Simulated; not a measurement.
## GaN with Fe replacing Ga, one structure, two calculations

Cell: a supercell of GaN (wurtzite type, P6_3mc) built from an entry of the Crystallography Open Database (COD), with the ions relaxed around the defect (PBE).

```cif
data_Ga15FeN16
_symmetry_space_group_name_H-M 'P3m1'
_symmetry_Int_Tables_number 156
_cell_length_a 6.3600
_cell_length_b 6.3600
_cell_length_c 10.3320
_cell_angle_alpha 90.000
_cell_angle_beta 90.000
_cell_angle_gamma 120.000
loop_
_atom_site_label
_atom_site_type_symbol
_atom_site_symmetry_multiplicity
_atom_site_Wyckoff_symbol
_atom_site_fract_x
_atom_site_fract_y
_atom_site_fract_z
Fe Fe 1 a 0.0000 0.0000 0.0002
Ga2 Ga 1 a 0.0000 0.0000 0.4993
Ga3 Ga 3 d 0.9996 0.4998 0.9998
Ga4 Ga 3 d 0.9999 0.5000 0.4997
Ga9 Ga 3 d 0.1669 0.8331 0.2497
Ga10 Ga 3 d 0.1667 0.8334 0.7497
Ga15 Ga 1 c 0.6667 0.3333 0.2497
Ga16 Ga 1 c 0.6667 0.3334 0.7497
N17 N 1 a 0.0000 0.0000 0.1891
N18 N 1 a 0.0000 0.0000 0.6878
N19 N 3 d 0.0000 0.5000 0.1882
N20 N 3 d 0.9998 0.4999 0.6882
N25 N 3 d 0.1668 0.8332 0.4383
N26 N 3 d 0.1673 0.8327 0.9379
N31 N 1 c 0.6667 0.3333 0.4382
N32 N 1 c 0.6667 0.3333 0.9381
```

One atom of each set is listed.

First run. All values are calculated (DFT, PBE, plane waves and PAW, scalar-relativistic, collinear spin, 420 eV cutoff, Γ-centred 4×4×2 k-points, Fermi–Dirac smearing 0.01 eV), not measured. Start moments as typed (μB): 5 on each Fe, none on the rest. The program fits them to the shells of the files, so those used differ somewhat.

| site | V_zz (10²¹ V/m²) | η | m (μB) |
| --- | --- | --- | --- |
| Fe | 0.25 | 0.00 | 3.42 |
| Ga2 | 0.40 | 0.00 | 0.00 |
| Ga3 | -0.68 | 0.57 | 0.01 |
| Ga4 | 0.42 | 0.05 | 0.00 |
| Ga9 | 0.65 | 0.37 | 0.00 |
| Ga10 | 0.83 | 0.33 | 0.00 |
| Ga15 | 0.40 | 0.00 | 0.00 |
| Ga16 | 0.40 | 0.00 | 0.00 |
| N17 | -1.54 | 0.00 | 0.14 |
| N18 | -0.046 | 0.01 | 0.00 |
| N19 | -0.027 | 0.37 | 0.00 |
| N20 | 0.071 | 0.90 | 0.01 |
| N25 | 0.062 | 0.43 | 0.01 |
| N26 | -1.53 | 0.00 | 0.16 |

Second run. The same atoms and settings, except that the functional is r2SCAN and the cutoff is 500 eV.

Q: What does the second run give?

A: 

```csv
site,V_zz,η,change of V_zz,m (μB)
Fe,0.26,0.00,+0.01,3.60
Ga2,0.48,0.00,+0.08,0.00
Ga3,-0.63,0.26,+0.05,0.01
Ga4,0.44,0.04,+0.02,0.00
Ga9,0.59,0.45,-0.06,0.00
Ga10,0.77,0.28,-0.06,0.00
Ga15,0.42,0.00,+0.02,0.00
Ga16,0.47,0.00,+0.07,0.00
N17,-1.58,0.00,-0.04,0.14
N18,-0.010,0.06,+0.04,0.00
N19,0.025,0.96,–,0.00
N20,0.068,0.86,0.00,0.01
N25,0.062,0.42,0.00,0.01
N26,-1.62,0.00,-0.09,0.15
```

The largest change of V_zz along a kept axis is on N26, from -1.53 to -1.62. In per cent, |V_zz| changes by -10 to -7 on Ga, +3 to +5 on N (all sites that start above 0.5). Where |V_zz| stays above 0.1 and the axes keep their order, η moves most on Ga3, from 0.57 to 0.26. On N19 the largest principal value lies along another axis in the second run, so the two V_zz can't be compared directly. The table leaves out 2 of the 16 sites, with |V_zz| up to 0.07; their tensors move by 0.03 at most along any direction. The statements above cover all sites. Isomer shifts (Fe against α-Fe, from the density at the nucleus and a line fitted to measured compounds for each functional; the lines scatter by about 0.1 mm/s, so smaller changes between functionals mean little): Fe 0.05 → 0.06 mm/s.

The defect repeats with the cell of 32 atoms, so it feels its images: sites between two images don't show the values beside a lone defect, and zeros or small values of η there can come from the images' arrangement. Ga and N carry a gradient in the pure host already, so the values there aren't the defect's effect alone. With these PAW files V_zz is typically within 2 to 3 % of all-electron values, but misses above 10 % occur on Fe.
For the first run: The centre was started off its lattice site, so that it could distort. With a gap of 0.7 eV on this mesh, small gradients can still move by 0.1 × 10²¹ V/m² or more as the k-mesh gets denser. The cell keeps the host's lattice, where the PBE pressure is 8 GPa.
For the second run: The program didn't check the stability of this electronic state in full, so a lower one may lie near.

Timing: of two timed runs behind this (inputs of 32 atoms), the shorter needed 4.6 min of wall time and the longer 6 min, on 4 threads of Arm Neoverse V2 or Intel Xeon Platinum 8259CL (Skylake/Cascade Lake). Launch command: `dft run input.yaml --threads 4 --pin off --max-ram 10240MiB --backend cpu --events-out ev --progress --plain --runs-dir out`. The machines were shared, and the program was a development build.
